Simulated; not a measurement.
# NbAl3 (I4/mmm): a series of runs

The runs below take NbAl3 through single point, with r2SCAN0, r2SCANh, r2SCAN50.

All numbers are computed with an electronic-structure code; they aren't measurements. Logs are shortened: lines on timing, memory, paths and dates and some standing lists are left out, and cuts for length are marked.

**1. Starting point**

The structure is tetragonal, space group I4/mmm (No. 139). Conventional cell: a = 3.834 Å, b = 3.834 Å, c = 8.585 Å, α = 90.00°, β = 90.00°, γ = 90.00°. Around Nb (site symmetry 4/mmm) lie 12 Al at 2.71 to 2.88 Å. Around Al (site symmetry -4m2) lie 8 Al at 2.71 to 2.88 Å and 4 Nb at 2.88 Å. Al (site symmetry 4/mmm) is surrounded by 4 Nb at 2.71 Å and 8 Al at 2.88 Å.

The cell comes from a database or a generator and needn't be the stable form of this composition.

**2. Single point, r2SCAN0**

Contents of input:

```
crystal:
  lattice:
    - [-1.9169829227, 1.9169829227, 4.2924503537]
    - [1.9169829227, -1.9169829227, 4.2924503537]
    - [1.9169829227, 1.9169829227, -4.2924503537]
  atoms:
    - { symbol: Nb, position: [0.0, 0.0, 0.0] }
    - { symbol: Al, position: [0.25, 0.75, 0.5] }
    - { symbol: Al, position: [0.75, 0.25, 0.5] }
    - { symbol: Al, position: [0.5, 0.5, 0.0] }
hamiltonian:
  xc: r2scan0
  pseudopotentials: { kind: paw }
kpoints:
  mp_grid: { grid: [5, 5, 5] }
scf:
  occupations: { method: fermi_dirac, width: 0.05 }
output:
  forces: true
  stress: true
  eigenvalues: true
```

Potentials or basis: built-in PAW.

What it wrote:

```text
Warning: output.stress: scf.convergence.dr2_threshold = 1e-7 eV (the SCF's general default) is looser than the 4e-10 eV advised for a printed stress (1e-10 eV for each atom of the cell: 4). What an SCF threshold leaves in a stress goes as its square root, and in the free energy as the threshold itself, and one threshold admits the most on a small cell: of the crystals measured, under no hybrid functional and no lock of the moments, on runs that ended without the residual-converged pass, on stresses that held no estimate of that error, the worst erred by over 100 MPa in a component at 1e-7 eV an atom and by under 5 at 1e-10. Set scf.convergence.dr2_threshold to 4e-10 eV or tighter. The threshold is an SCF's pass mark: one that does not reach it within its budget of iterations ends unconverged, or closes short of it on a stop that the run arms, and scf.convergence.dr2_threshold's page says what that costs each kind of run
Warning: output.stress: scf.exx.energy_threshold = 1e-6 eV is looser than the 4e-8 eV advised for a stress under a hybrid functional (1e-8 eV for each atom of the cell: 4). Every SCF of the exchange loop can meet its threshold on dr2 while the loop round them stops early: no threshold on dr2 bounds what that leaves in the stress. Set scf.exx.energy_threshold to 4e-8 eV or tighter. The threshold is the loop's pass mark: a loop that does not reach it within its budget of cycles ends unconverged, and scf.exx.energy_threshold's page has the law
GPUs: using 1 of 1 available (devices: 1).
Engine: dft, x86_64-unknown-linux-gnu
Pseudopotentials: kind: paw
Pseudopotential: Nb, paw, valence charge 13, recommended cutoff 500 eV (meta_gga), Nb.paw
Pseudopotential: Al, paw, valence charge 3, recommended cutoff 500 eV (meta_gga), Al.paw
Functional definition: r2SCAN0
  parameter a = 0.25
  parameter k0 = 0.174
  parameter k1 = 0.065
  parameter a1 = 4.9479
  exchange = (1 - a)*r2scan_x(k0 = k0, k1 = k1, a1 = a1) + a*exact_x
  correlation = r2scan_c
device memory: the entry about to start is reckoned to put 1.0 GiB on a device that reports 68.1 GiB free (of which the cap on the GPU budget leaves the run 18.0 GiB)
GPU FFT provider: cuFFT
GPU libraries: cuBLAS 13.8.2, cuFFT 12.4.0, cuSOLVER 12.3.4
Crystal: 4 atoms, lattice volume = 63.096 Å³
Basis set: ecut = 500 eV, 1579 PW (Γ), exchange–correlation on 160×160×160 points (64 copies of the dense FFT grid, shifted against one another)
Bands: 15, of which v1, the nominal top of the filled ones, is band 11 counted from 1 (10 counted from 0)
Symmetry: 16 space group operations
Space group: I4/mmm (ITA 139), of the structure as read, at distance tolerance 4.0e-5 Å
k-points: 18 of 125
Non-local potential: Nb, projectors of the file, l = 0: 3, l = 1: 2, l = 2: 2, l = 3: 1
Non-local potential: Al, projectors of the file, l = 0: 2, l = 1: 2, l = 2: 1
PAW form: soft (Blöchl's): semilocal exchange-correlation on the pseudo side does not see the compensation charge
PAW frozen core: Nb, regenerated for the run's functional, and the local potential with it (the file was generated under x = pbe(κ = 0.804, μ = 0.2195149727645171), c = pbe(β = 0.06672455060314922))
PAW frozen core: Al, regenerated for the run's functional, and the local potential with it (the file was generated under x = pbe(κ = 0.804, μ = 0.2195149727645171), c = pbe(β = 0.06672455060314922))
PAW one-centre angular grid: Nb, 590 points (default); XC on 160 Gauss nodes
PAW one-centre angular grid: Al, 302 points (default); XC on 160 Gauss nodes
Initial density: superposition of atomic densities (neutral atoms: chi_scale 0, normalization atom), corrected by the library's trained network
Initial wavefunctions: pseudopotential atomic-orbital guess
GPU buffer pool allocated for 64000 grid points (all kernels)
[... 48 lines left out ...]
SCF iter   3: F=—  HF=-6185.487519 eV  |F-HF|=—  |Δ(HF+E_count)|=   1.16e-4  Δρ=3.67e-5  dr2=1.93e-6  dr2_τ=9.66e-8  ethr=9.17e-10  ⟨swp⟩=5.0  Hψ=888  notcnv=0
SCF iter   4: F=—  HF=-6185.487519 eV  |F-HF|=—  |Δ(HF+E_count)|=   4.81e-7  Δρ=3.67e-6  dr2=1.05e-7  dr2_τ=1.55e-9  ethr=9.17e-10  ⟨swp⟩=4.2  Hψ=776  notcnv=0
SCF iter   5: F=—  HF=-6185.487519 eV  |F-HF|=—  |Δ(HF+E_count)|=  5.99e-10  Δρ=5.95e-7  dr2=1.00e-7  dr2_τ=6.59e-11  ethr=2.70e-11  ⟨swp⟩=3.5  Hψ=695  notcnv=0  defer=2
SCF iter   6: F=—  HF=-6185.487519 eV  |F-HF|=—  |Δ(HF+E_count)|=   6.22e-7  Δρ=7.74e-6  dr2=6.78e-8  dr2_τ=2.31e-9  ethr=1.00e-12  ⟨swp⟩=6.1  Hψ=1070  notcnv=0
SCF iter   7: F=-6185.487519 eV  HF=-6185.487519 eV  |F-HF|=1.65e-10  |Δ(HF+E_count)|=   1.94e-8  Δρ=4.67e-7  dr2=1.15e-9  dr2_τ=1.32e-11  ethr=1.00e-12  ⟨swp⟩=5.7  Hψ=1008  notcnv=0
SCF 3 converged in 7 iterations: F = -6185.487519 eV  dr2 = 1.15e-9
  Residual-converged pass: ⟨swp⟩=2.0  Hψ=334  notcnv=0  max |occ|·‖R‖ = 2.4e-6 eV (tolerance 2.4e-6 eV)  dr2=1.15e-9  dr2_τ=1.31e-11  dr2_onsite=8.20e-12  max |Δocc| = 3.5e-14
hybrid outer 2: dexx = +7.241e-7 eV, tail = 4.62e-9 eV, Δε = 1.66e-3 eV (about 4.08e-5 eV left of the loop's levels)
hybrid SCF converged: 2 outer / 16 inner (+9 warm-up), last move |dexx| = 7.24e-7 eV, tail = 4.62e-9 eV
Stability not checked: this state was not tested for a lower state beside it, because the functional holds exact exchange (a hybrid, or Hartree-Fock), whose exchange loop this test does not read (fock_operator; see scf.lower_state_search)
Free energy (F): -6185.487519 eV
Frozen-core exchange: fock
Harris-Foulkes:  -6185.487519 eV  (|F-HF|=1.65e-10)
Internal energy: -6185.485223 eV  (E = F + TS)
E sigma→0 (E₀):  -6185.486371 eV
Entropy (-TS):   -0.002296 eV (-0.574 meV/atom)
Fermi energy:    11.412047 eV
--- Per-component energies (eV) ---
  E_band       = -143.652464
  E_kinetic    = 466.010754
  E_local      = -1107.100511  (includes V_loc(G=0)·N_el)
  E_nonlocal   = 147.885947
  E_hartree    = 407.888522
  E_xc         = -219.684710
  E_vxc        = -254.145861  (∫ρ·V_xc dr)
  E_exx        = -56.079197  (= α·E_x^exact, valence–valence)
  E_paw        = -4514.362903  (= ΣΔE_a)
  E_vpaw       = -111.990371  (= ΣTr[D̂ρ^β])
  E_aug_tail   = 0.000002  (compensation charges beyond the density's cutoff)
  E_vtau       = 12.069159  (kinetic-family band-sum trace: ∫τ·v_τ [+ j·A + Jᵃ·Aᵃ] dr)
  E_ewald      = -1309.264414
  E_core_change = -0.778713  (= ΣΔE_core)
  E_smearing   = -0.002296  (= −TS)
  E_closure    = -0.000000  (closes the sum)
  Σ components = -6185.487519   (vs F -6185.487519, Δ=0.00e0)
--- Forces (eV/Å), atoms counted from 1 ---
  atom   1  Nb     0.00000000    -0.00000000    -0.00000000
  atom   2  Al    -0.00000000    -0.00000000     0.00000000
  atom   3  Al     0.00000000    -0.00000000    -0.00000000
  atom   4  Al     0.00000000    -0.00000000     0.00000000
  max |Σ_I F_I| component: 1.73e-17 eV/Å
--- Stress (GPa, compression-positive) ---
       -1.696818      -0.000000      -0.000000
       -0.000000      -1.696818       0.000000
       -0.000000       0.000000      -2.061995
  P = ⅓ Tr σ = -1.8185 GPa (-18.185 kbar)
--- Band table (eV; the first three rows and the last of 18) ---
  k-point 0: bands = ["-48.6094", "-22.9018", "-22.9018", "-22.7861", "-1.3109", "6.5400", "7.5318", "8.0563", "8.3596", "8.3596", "10.9859", "13.4979", "13.4979", "14.0978", "14.1698"]
  k-point 1: bands = ["-48.6064", "-22.9344", "-22.9326", "-22.7821", "-0.3122", "6.4370", "6.6494", "7.3090", "7.7283", "8.3145", "9.3326", "13.6629", "14.2244", "14.5346", "16.0644"]
  k-point 2: bands = ["-48.6019", "-22.9820", "-22.9810", "-22.7735", "2.2413", "5.0755", "5.4221", "6.1036", "7.5807", "8.0857", "8.5936", "13.2461", "14.6271", "14.6758", "15.3745"]
  k-point 17: bands = ["-48.6080", "-22.9355", "-22.8986", "-22.7902", "1.1407", "2.0147", "5.8387", "8.9364", "9.0270", "10.1994", "10.8992", "12.1253", "12.5084", "16.0281", "17.0637"]
```

It took 24 s on 1 × NVIDIA H100 80GB HBM3 with 2 threads of AMD EPYC 7R13 (Zen 3), shared host; peak memory 2.6 GiB.

Results:

| Quantity | Value |
| --- | --- |
| Free energy | -6185.4875 eV |
| Pressure | -1.8 GPa |
| Band gap on the k mesh | none (metal or under the smearing width) |

Levels at points of the mesh, in eV from the Fermi level:
| k point | band 9 | band 10 | band 11 | band 12 | band 13 | band 14 |
| --- | --- | --- | --- | --- | --- | --- |
| (0.00, 0.00, 0.00) | -3.05 | -3.05 | -0.43 | 2.09 | 2.09 | 2.69 |

Caveat: the k mesh is coarse (spacing up to 0.46 Å⁻¹), so the values aren't converged, least of all with exact exchange; the PAW data sets come from PBE, with cores solved anew for the run's functional, which leaves a small shift of forces and pressure; the thresholds are loose for stress.

**3. Single point, r2SCANh**

input, as its differences from that of step 2:

```diff
@@ -11,3 +11,3 @@
 hamiltonian:
-  xc: r2scan0
+  xc: r2scanh
   pseudopotentials: { kind: paw }
```

Potentials or basis: built-in PAW.

Run time: 30 s. Hardware: 1 × NVIDIA H100 80GB HBM3 with 2 threads of AMD EPYC 7R13 (Zen 3), shared host; peak memory 2.6 GiB.

Results (log left out):

```yaml
Free_energy: -6186.2465 eV
Pressure: -0.8 GPa
Band_gap_on_the_k_mesh: none (metal or under the smearing width)
```

Stress tensor (GPa, compression positive):
```
-0.59  0.00  0.00
 0.00 -0.59  0.00
 0.00  0.00 -1.17
```

Levels at points of the mesh, in eV from the Fermi level:
```tsv
k point	band 8	band 9	band 10	band 11	band 12	band 13	band 14	band 15
(0.00, 0.00, 0.00)	-3.07	-2.65	-2.65	-0.24	1.74	1.74	2.33	2.38
```

Caveat: the k mesh is coarse (spacing up to 0.46 Å⁻¹), so the values aren't converged, least of all with exact exchange; the PAW data sets come from PBE, with cores solved anew for the run's functional, which leaves a small shift of forces and pressure; the thresholds are loose for stress.

**4. Single point, r2SCAN50**

input, as its differences from that of step 3:

```diff
@@ -11,3 +11,3 @@
 hamiltonian:
-  xc: r2scanh
+  xc: r2scan50
   pseudopotentials: { kind: paw }
@@ -21 +21,5 @@
   eigenvalues: true
+  write_density: true
+  write_potential: true
+  elf: true
+  volumetric_format: npy
```

It took 26 s on 1 × NVIDIA H100 80GB HBM3 with 2 threads of AMD EPYC 7R13 (Zen 3), shared host; peak memory 2.7 GiB.

It converged, with:

| Property | Result |
| --- | --- |
| Free energy | -6184.2913 eV |
| Pressure | -3.5 GPa |
| Band gap on the k mesh | none (metal or under the smearing width) |

Stress tensor (GPa, compression positive):
```
-3.44  0.00  0.00
 0.00 -3.44  0.00
 0.00  0.00 -3.51
```

Levels at points of the mesh, in eV from the Fermi level:
```tsv
k point	band 8	band 9	band 10	band 11	band 12	band 13	band 14	band 15
(0.00, 0.00, 0.00)	-3.79	-3.72	-3.72	-0.73	2.66	2.66	3.27	3.40
```

Caveat: the k mesh is coarse (spacing up to 0.46 Å⁻¹), so the values aren't converged, least of all with exact exchange; the PAW data sets come from PBE, with cores solved anew for the run's functional, which leaves a small shift of forces and pressure; the thresholds are loose for stress.

**5. The runs side by side**

| level | gap on the mesh (eV) | pressure (GPa) |
| --- | --- | --- |
| r2SCAN0 | none | -1.8 |
| r2SCANh | none | -0.8 |
| r2SCAN50 | none | -3.5 |

Alike in all rows: task single point; potentials or basis built-in PAW; no spin polarisation; cell as given; k mesh 5 × 5 × 5; cutoff (eV) 500; smearing fermi-dirac 0.05 eV; the mesh is coarse, so values aren't converged.

Caveats: all runs use coarse meshes; the PAW data sets come from PBE, with cores solved anew for the run's functional, which leaves a small shift of forces and pressure; the thresholds are loose for stress.

Total energies depend on the potentials used, so only differences within one code and one set of settings carry meaning.
